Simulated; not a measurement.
Run this with the program through its Python package and show what comes out.

The script reads `bahfn2.extxyz`:
```text
8
Lattice="4.13241419 0.0 0.0 0.0 4.13241419 0.0 0.0 0.0 8.42759229" Properties=species:S:1:pos:R:3 pbc="T T T"
Ba    0.00000000    2.06620710    1.28339471
Ba    2.06620710    0.00000000    7.14419758
Hf    2.06620710    0.00000000    3.50070747
Hf    0.00000000    2.06620710    4.92688482
N     0.00000000    2.06620710    6.90241661
N     2.06620710    0.00000000    1.52517568
N     0.00000000    0.00000000    4.21379614
N     2.06620710    2.06620710    4.21379614
```

`bands.py`
```python
"""Bands of BaHfN2 along a path through the zone."""

import dft
import matplotlib.pyplot as plt
import numpy as np

system = dft.Crystal.from_extxyz("bahfn2.extxyz")

# high-symmetry points in fractions of the reciprocal vectors
path = [
    ("G", (0.0, 0.0, 0.0)),
    ("X", (0.0, 0.5, 0.0)),
    ("M", (0.5, 0.5, 0.0)),
    ("G", (0.0, 0.0, 0.0)),
    ("Z", (0.0, 0.0, 0.5)),
]
calculation = system.calculation()
calculation = calculation.functional("pbe")
calculation = calculation.pseudopotentials("paw")
calculation = calculation.basis(550)
calculation = calculation.kpoints(4, 4, 2)
calculation = calculation.occupations(dft.OccupationsMethod.FIXED)
calculation = calculation.scf(tolerance=1e-07)
calculation = calculation.band_structure([point for _, point in path], intervals=6)
calculation = calculation.density_of_states(energy_step=0.05)
out = calculation.run(threads=1, pin="off")
data = out.report

print("%-22s %14.5f eV" % ("F = E - TS", data["free_energy_ev"]))
print("%-22s %14.5f eV" % ("E", data["internal_energy_ev"]))
print("%-22s %14.5f eV" % ("Harris-Foulkes", data["harris_foulkes_ev"]))
print("%-22s %14.5f eV" % ("Fermi level", data["fermi_energy_ev"]))

dos = out.density_of_states()
energy = np.asarray(dos.energies_ev) - dos.fermi_ev
fig, ax = plt.subplots(figsize=(5, 3.2))
for spin, channel in enumerate(dos.channels):
    ax.plot(energy, (-1) ** spin * np.asarray(channel.g_bin_mean_per_ev), lw=1)
ax.axvline(0, color="k", ls=":")
ax.set(xlim=(-10, 8), xlabel="E - E_F (eV)", ylabel="states/eV", title="BaHfN2")
fig.tight_layout()
fig.savefig("dos.png", dpi=100)
print("states below E_F:", round(float(np.interp(0.0, energy, dos.spin_summed_integrated)), 3))

bands = out.band_structure()
fermi = bands.fermi_energy_ev
reciprocal = 2 * np.pi * np.linalg.inv(out.lattice.cell_ang).T
steps = np.linalg.norm(np.diff(bands.kpoints_frac @ reciprocal, axis=0), axis=1)
distance = np.concatenate([[0], np.cumsum(steps)])
fig, ax = plt.subplots(figsize=(5, 4))
for channel, colour in zip(bands.channels, ("C0", "C3")):
    ax.plot(distance, channel.eigenvalues_ev - fermi, colour, lw=1)
ax.set_xticks(distance[::6], [label for label, _ in path])
ax.set(ylim=(-4, 4), ylabel="E - E_F (eV)", xlim=(0, distance[-1]))
ax.grid(axis="x")
fig.savefig("bands.png", dpi=100)
first = bands.channels[0].eigenvalues_ev - fermi
near = np.argsort(np.abs(first.mean(axis=0)))[:4]
for band in sorted(near):
    print(f"band {band + 1}: {first[:, band].min():.3f} to {first[:, band].max():.3f} eV")
```

Output of `python bands.py`:
```text
F = E - TS               -44888.36684 eV
E                        -44888.36684 eV
Harris-Foulkes           -44888.36684 eV
Fermi level                  12.28264 eV
states below E_F: 92.0
band 43: -1.254 to -0.239 eV
band 44: -1.254 to -0.239 eV
band 45: -1.195 to -0.012 eV
band 46: -1.195 to -0.012 eV
```

Notes:
- Absolute energies stand on the zero of these potentials, so only differences at equal settings mean something. A total without «per atom» is that of the cell as typed.
- No spin polarisation was allowed.
- Semilocal gaps usually lie well under measured ones.
- The count of states below the Fermi level is interpolated on the energy grid.
- The Fermi level of a run with fixed occupations marks the highest occupied state on its mesh, not mid-gap.
- The zero of the levels is a convention of the potentials, so an absolute Fermi energy is no work function.
- The crystal has a gap of about 1.27 eV on the mesh; bins of finite width blur the band edges.
- The structure comes from a database of computed cells and needn't be a stable or known phase.
- Levels are Kohn-Sham eigenvalues on this mesh, without spin-orbit coupling.
- The computed bands are complete only to about 5.0 eV above the Fermi level; beyond that the density of states is undercounted.
- Cost: about 20 core-seconds.

(Lines on the test bed's own set-up are left out of the output.)
